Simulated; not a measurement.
# TePd (P6_3/mmc): further runs, part 2 of 2

The steps go on from the part before.

## Step 3: Projected density of states, PBEsol+U

input.yaml reads:

```yaml
crystal:
  lattice:
    - [4.1521, 0.0, 0.0]
    - [-2.07605, 3.5958240791, 0.0]
    - [0.0, 0.0, 5.6719]
  atoms:
    - { symbol: Te, position: [0.6666666667, 0.3333333333, 0.75] }
    - { symbol: Te, position: [0.3333333333, 0.6666666667, 0.25] }
    - { symbol: Pd, position: [0.0, 0.0, 0.5] }
    - { symbol: Pd, position: [0.0, 0.0, 0.0] }
hamiltonian:
  xc: pbesol
  pseudopotentials: { kind: paw }
  hubbard: { sites: [{ species: Pd, l: d, u_eff: 6.0 }] }
kpoints:
  mp_grid: { grid: [7, 7, 5] }
scf:
  occupations: { method: fermi_dirac, width: 0.05 }
  n_extra_bands: 10
output:
  forces: true
  stress: true
  eigenvalues: true
  dos: { projected: true, de: 0.05, nscf_kmesh: { grid: [11, 11, 8] } }
```

Potentials or basis: built-in PAW.

Started as:

```bash
$ dft run input.yaml --threads 2 --pin off --max-ram 5632MiB --backend cpu --events-out ev --progress --plain --runs-dir out
```

Wall time 12 s (2 threads of Arm Neoverse V1, shared host); peak memory 0.5 GiB.

Results (log left out):

```yaml
Free_energy: -27614.7873 eV
Pressure: -0.4 GPa
Band_gap_on_the_k_mesh: none (metal or under the smearing width)
Density_of_states_at_the_Fermi_level: 1.45 states/eV per cell
```

Stress tensor (GPa, compression positive):
```
 0.42  0.00  0.00
 0.00  0.42  0.00
 0.00  0.00 -2.19
```

Levels at points of the mesh, in eV from the Fermi level:
```csv
k point,band 30,band 31,band 32,band 33,band 34,band 35,band 36,band 37,band 38,band 39
"(0.00, 0.00, 0.00)",-3.65,-1.21,-0.79,-0.79,0.69,1.71,1.71,2.69,3.78,5.62
```

States per cell in windows of 1 eV (zero at the Fermi level; states under -8 eV left out):
| from (eV) | total | Pd 4d | Te 5p | Te 5s | Pd 4s | Pd 4p |
| --- | --- | --- | --- | --- | --- | --- |
| -8.0 | 0.00 | 0.00 | 0.00 | 0.00 | 0.00 | 0.00 |
| -7.0 | 4.41 | 2.80 | 1.54 | 0.01 | 0.02 | 0.01 |
| -6.0 | 5.65 | 4.47 | 1.09 | 0.03 | 0.01 | 0.01 |
| -5.0 | 7.85 | 6.62 | 1.03 | 0.10 | 0.01 | 0.01 |
| -4.0 | 3.69 | 2.74 | 0.80 | 0.08 | 0.00 | 0.00 |
| -3.0 | 2.19 | 0.81 | 1.23 | 0.08 | 0.00 | 0.01 |
| -2.0 | 2.29 | 0.78 | 1.33 | 0.11 | 0.00 | 0.00 |
| -1.0 | 1.73 | 0.41 | 1.17 | 0.08 | 0.00 | 0.00 |
| 0.0 | 2.17 | 0.42 | 1.58 | 0.05 | 0.00 | 0.00 |
| 1.0 | 1.97 | 0.36 | 1.51 | 0.01 | 0.00 | 0.00 |
| 2.0 | 0.05 | 0.01 | 0.04 | 0.00 | 0.00 | 0.00 |
| 3.0 | 0.32 | 0.00 | 0.02 | 0.00 | 0.00 | 0.00 |
| 4.0 | 2.38 | 0.04 | 0.12 | 0.00 | 0.00 | 0.00 |
| 5.0 | 1.76 | 0.02 | 0.07 | 0.00 | 0.00 | 0.00 |
| 6.0 | 2.31 | 0.02 | 0.05 | 0.00 | 0.00 | 0.00 |
| 7.0 | 2.93 | 0.02 | 0.05 | 0.00 | 0.00 | 0.00 |

Eigenvalues of the final occupation matrices:
```csv
site,spin,trace,eigenvalues
site 1,1,4.77,0.90 0.90 0.98 0.99 0.99
site 2,1,4.77,0.90 0.90 0.98 0.99 0.99
```

Caveat: U without spin polarisation on a metal has little footing; the PAW data sets come from PBE, with cores solved anew for the run's functional, which leaves a small shift of forces and pressure; the U is typed as a test and isn't derived for this compound. Spin-orbit coupling is left out, which matters for the levels of Te.

## Step 4: Projected density of states, PBEsol+U

input.yaml: that of step 3 with these lines changed.

```diff
@@ -13,3 +13,3 @@
   pseudopotentials: { kind: paw }
-  hubbard: { sites: [{ species: Pd, l: d, u_eff: 6.0 }] }
+  hubbard: { sites: [{ species: Pd, l: d, u_eff: 8.0 }] }
 kpoints:
```

Potentials or basis: built-in PAW.

Started as:

```bash
$ dft run input.yaml --threads 2 --pin off --max-ram 5632MiB --backend cpu --events-out ev --progress --plain --runs-dir out
```

The log of the run:

```text
Warning: RAYON_NUM_THREADS=2 ignored (pool sized by the plan → 2); use --threads N
Te: projections on atomic orbitals take those of the free atom [Kr] 4d10 5s2 5p4, of charge +0.00 (hamiltonian.pseudopotentials.projection_atoms); the dataset's partial waves leave at most 7.8e-6 of an orbital's norm unspanned inside its sphere
Pd: projections on atomic orbitals take those of the free atom [Ar 3d10] 4s2 4p6 4d10, of charge +0.00 (hamiltonian.pseudopotentials.projection_atoms); the dataset's partial waves leave at most 1.0e-5 of an orbital's norm unspanned inside its sphere
scf.n_extra_bands = 10 over 34 filled bands (N_el = 68.0): the run solves 44 bands
Engine: dft, aarch64-unknown-linux-gnu
Pseudopotentials: kind: paw
Pseudopotential: Te, paw, valence charge 16, recommended cutoff 420 eV (normal), Te.paw
Pseudopotential: Pd, paw, valence charge 18, recommended cutoff 420 eV (normal), Pd.paw
Functional definition: PBEsol
  exchange = pbesol_x
  correlation = pbesol_c
Crystal: 4 atoms, lattice volume = 84.683 Å³
Basis set: ecut = 420 eV, 1645 PW (Γ), exchange–correlation on 60×60×80 points (8 copies of the dense FFT grid, shifted against one another)
Bands: 44, of which v1, the nominal top of the filled ones, is band 34 counted from 1 (33 counted from 0)
Symmetry: 24 space group operations
Space group: P63/mmc (ITA 194), of the structure as read, at distance tolerance 4.4e-5 Å
k-points: 24 of 245
Non-local potential: Te, projectors of the file, l = 0: 2, l = 1: 2, l = 2: 2, l = 3: 2
Non-local potential: Pd, projectors of the file, l = 0: 2, l = 1: 2, l = 2: 2, l = 3: 1
PAW form: soft (Blöchl's): semilocal exchange-correlation on the pseudo side does not see the compensation charge
PAW frozen core: Te, regenerated for the run's functional, and the local potential with it (the file was generated under x = pbe(κ = 0.804, μ = 0.2195149727645171), c = pbe(β = 0.06672455060314922))
PAW frozen core: Pd, regenerated for the run's functional, and the local potential with it (the file was generated under x = pbe(κ = 0.804, μ = 0.2195149727645171), c = pbe(β = 0.06672455060314922))
PAW one-centre angular grid: Te, 590 points (default); XC on 64 Gauss nodes
[... 19 lines left out ...]
Harris-Foulkes:  -27613.970888 eV  (|F-HF|=9.43e-9)
Internal energy: -27613.953440 eV  (E = F + TS)
E sigma→0 (E₀):  -27613.962164 eV
Entropy (-TS):   -0.017448 eV (-4.362 meV/atom)
Fermi energy:    14.249872 eV
--- Per-component energies (eV) ---
  E_band       = -871.040105
  E_kinetic    = 1401.702160
  E_local      = -6567.130823  (includes V_loc(G=0)·N_el)
  E_nonlocal   = -172.339343
  E_hartree    = 3299.450729
  E_xc         = -584.178917
  E_vxc        = -633.489184  (∫ρ·V_xc dr)
  E_hubbard    = 3.079380  (on-site DFT+U / exact-exchange correction)
  E_vhub       = -70.530208  (the Hubbard potential's part of the band-sum identity)
  E_paw        = -16544.765167  (= ΣΔE_a)
  E_vpaw       = -1428.143793  (= ΣTr[D̂ρ^β])
  E_aug_tail   = 0.000067  (compensation charges beyond the density's cutoff)
  E_ewald      = -8451.126206
  E_core_change = 1.354679  (= ΣΔE_core)
  E_smearing   = -0.017448  (= −TS)
  E_closure    = 0.000000  (closes the sum)
  Σ components = -27613.970888   (vs F -27613.970888, Δ=0.00e0)
--- Forces (eV/Å), atoms counted from 1 ---
  atom   1  Te     0.00000000     0.00000000     0.00000000
  atom   2  Te    -0.00000000    -0.00000000    -0.00000000
  atom   3  Pd     0.00000000    -0.00000000     0.00000000
  atom   4  Pd     0.00000000    -0.00000000    -0.00000000
  max |Σ_I F_I| component: 1.16e-18 eV/Å
--- Stress (GPa, compression-positive) ---
        1.053171       0.000000      -0.000000
       -0.000000       1.053171      -0.000000
       -0.000000      -0.000000      -2.154804
  P = ⅓ Tr σ = -0.0162 GPa (-0.162 kbar)
--- Band table (eV; the first three rows and the last of 24) ---
  k-point 0: bands = ["-68.4449", "-68.4338", "-34.3260", "-34.3000", "-34.3000", "-34.2833", "-34.2833", "-34.1561", "-23.1761", "-23.1761", "-23.1707", "-23.1695", "-23.1616", "-23.1616", "-23.1608", "-23.1608", "-23.1560", "-23.1560", "1.0906", "3.4069", "7.1717", "7.3880", "7.4661", "7.4661", "8.1349", "8.1349", "8.8579", "8.8579", "10.0480", "10.0480", "12.7729", "13.5593", "13.5593", "15.0056", "15.9348", "15.9348", "17.0739", "18.1883", "20.0169", "20.0169", "23.0472", "23.0472", "23.4197", "23.8288"]
  k-point 1: bands = ["-68.4422", "-68.4335", "-34.3114", "-34.2986", "-34.2986", "-34.2850", "-34.2850", "-34.1740", "-23.1747", "-23.1747", "-23.1706", "-23.1697", "-23.1628", "-23.1628", "-23.1605", "-23.1605", "-23.1565", "-23.1565", "1.2388", "3.0338", "7.5798", "7.5875", "7.5965", "7.5965", "8.2392", "8.2392", "8.7258", "8.7258", "9.7160", "9.7160", "12.4026", "13.9428", "13.9428", "14.1516", "15.8050", "15.8050", "17.5736", "18.9284", "20.1296", "20.1296", "22.2744", "22.2744", "22.7764", "23.1871"]
  k-point 2: bands = ["-68.4371", "-68.4339", "-34.2947", "-34.2947", "-34.2895", "-34.2895", "-34.2715", "-34.2191", "-23.1710", "-23.1710", "-23.1703", "-23.1700", "-23.1665", "-23.1665", "-23.1593", "-23.1593", "-23.1578", "-23.1578", "1.6656", "2.3146", "7.9467", "7.9467", "8.0167", "8.1539", "8.3812", "8.3812", "8.5540", "8.5540", "9.0826", "9.0826", "12.0752", "12.7942", "14.7097", "14.7097", "15.3938", "15.3938", "18.6857", "19.6042", "20.5055", "20.5055", "21.2267", "21.2267", "21.6338", "21.9073"]
  k-point 23: bands = ["-68.4377", "-68.4334", "-34.2967", "-34.2960", "-34.2913", "-34.2907", "-34.2719", "-34.2195", "-23.1724", "-23.1721", "-23.1699", "-23.1654", "-23.1641", "-23.1639", "-23.1575", "-23.1574", "-23.1563", "-23.1552", "2.3684", "2.3864", "7.5165", "7.5172", "8.2013", "8.3530", "8.4500", "8.8397", "8.9146", "9.1421", "9.7009", "10.0293", "10.4154", "10.8747", "11.3895", "11.7912", "15.6113", "16.2296", "19.7751", "19.7929", "20.6601", "20.9322", "22.3830", "22.6117", "23.3859", "23.8552"]
Occupation matrices written to <dir>
```

Wall time 11 s (2 threads of Arm Neoverse V1, shared host); peak memory 0.5 GiB.

Results:

```yaml
Free_energy: -27613.9709 eV
Pressure: 0.0 GPa
Band_gap_on_the_k_mesh: none (metal or under the smearing width)
Density_of_states_at_the_Fermi_level: 1.48 states/eV per cell
```

Levels at points of the mesh, in eV from the Fermi level:
| k point | band 31 | band 32 | band 33 | band 34 | band 35 | band 36 | band 37 | band 38 |
| --- | --- | --- | --- | --- | --- | --- | --- | --- |
| (0.00, 0.00, 0.00) | -1.48 | -0.69 | -0.69 | 0.76 | 1.68 | 1.68 | 2.82 | 3.94 |

States per cell in windows of 1 eV (zero at the Fermi level; states under -8 eV left out):
```tsv
from (eV)	total	Pd 4d	Te 5p	Te 5s	Pd 4s
-8.0	0.28	0.18	0.09	0.00	0.00
-7.0	6.50	4.96	1.47	0.01	0.02
-6.0	7.39	6.43	0.83	0.06	0.00
-5.0	5.88	4.89	0.78	0.12	0.01
-4.0	1.76	0.71	0.90	0.09	0.01
-3.0	2.24	0.62	1.47	0.08	0.00
-2.0	2.12	0.56	1.38	0.11	0.00
-1.0	1.65	0.31	1.20	0.07	0.00
0.0	2.17	0.36	1.65	0.05	0.00
1.0	1.97	0.31	1.55	0.01	0.00
2.0	0.05	0.01	0.04	0.00	0.00
3.0	0.21	0.00	0.01	0.00	0.00
4.0	2.10	0.03	0.10	0.00	0.00
5.0	1.86	0.02	0.07	0.00	0.00
6.0	2.30	0.02	0.05	0.00	0.00
7.0	2.88	0.02	0.05	0.00	0.00
```

Eigenvalues of the final occupation matrices:
```tsv
site	spin	trace	eigenvalues
site 1	1	4.79	0.92 0.92 0.98 0.99 0.99
site 2	1	4.79	0.92 0.92 0.98 0.99 0.99
```

Caveat: U without spin polarisation on a metal has little footing; the PAW data sets come from PBE, with cores solved anew for the run's functional, which leaves a small shift of forces and pressure; the U is typed as a test and isn't derived for this compound. The run has no spin-orbit coupling, so splittings on Te are missing.

## Step 5: The runs side by side

| U | gap on the mesh (eV) | pressure (GPa) |
| --- | --- | --- |
| Pd d U = 5 eV | none | -0.6 |
| Pd d U = 6 eV | none | -0.4 |
| Pd d U = 8 eV | none | 0.0 |

Alike in all rows: task projected density of states; level PBEsol+U; potentials or basis built-in PAW; no spin polarisation; cell as given; k mesh 7 × 7 × 5; cutoff (eV) 420; smearing fermi-dirac 0.05 eV.

Every run on the cell as given and a fine mesh finds a metal.

Caveats: U without spin polarisation on a metal has little footing; the PAW data sets come from PBE, with cores solved anew for the run's functional, which leaves a small shift of forces and pressure; the U is typed as a test and isn't derived for this compound.

Total energies depend on the potentials used, so only differences within one code and one set of settings carry meaning.
